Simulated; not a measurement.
Input of a run:

input.yaml

```yaml
crystal:
  lattice:
    - [-1.8358357573, 1.8358357573, 8.0064421533]
    - [1.8358357573, -1.8358357573, 8.0064421533]
    - [1.8358357573, 1.8358357573, -8.0064421533]
  atoms:
    - { symbol: Cs, position: [0.0, 0.0, 0.0] }
    - { symbol: As, position: [0.34436788, 0.34436788, 0.0] }
    - { symbol: As, position: [0.65563212, 0.65563212, 0.0] }
    - { symbol: Fe, position: [0.25, 0.75, 0.5], spin: -2.04 }
    - { symbol: Fe, position: [0.75, 0.25, 0.5], spin: 2.4 }
hamiltonian:
  xc: pbesol
  pseudopotentials: { kind: paw }
magnetization:
  spin_polarized: true
kpoints:
  mp_grid: { grid: [10, 10, 10] }
scf:
  occupations: { method: fermi_dirac, width: 0.05 }
output:
  forces: true
  stress: true
  eigenvalues: true
```

Potentials or basis: built-in PAW.

Run with:

```sh
$ dft run input.yaml --threads 2 --pin off --max-ram 5632MiB --backend cpu --events-out ev --progress --plain --runs-dir out
```

Q: Predict the band gap on the k mesh.

A: None (metal or under the smearing width).

Q: Predict the site moments.

A: Cs -0.01; As -0.08; Fe +1.14 μB.

Q: What does it give for the largest force?

A: 0.941 eV/Å.

Forces in eV/Å, atoms in the order of the input:
```
Cs   0.000  0.000  0.000
As   0.000  0.000 -0.941
As   0.000  0.000  0.941
Fe   0.000  0.000  0.000
Fe   0.000  0.000  0.000
```

Caveat: the PAW data sets come from PBE, with cores solved anew for the run's functional, which leaves a small shift of forces and pressure; the starting moments weren't kept. The run has no spin-orbit coupling, so splittings on Cs are missing.

Timing: the PBEsol single point behind this (5 atoms in its input) took 2 min on 2 threads of Arm Neoverse V2, with a peak memory of 0.91 GiB. The host was shared, and the program was a development build.
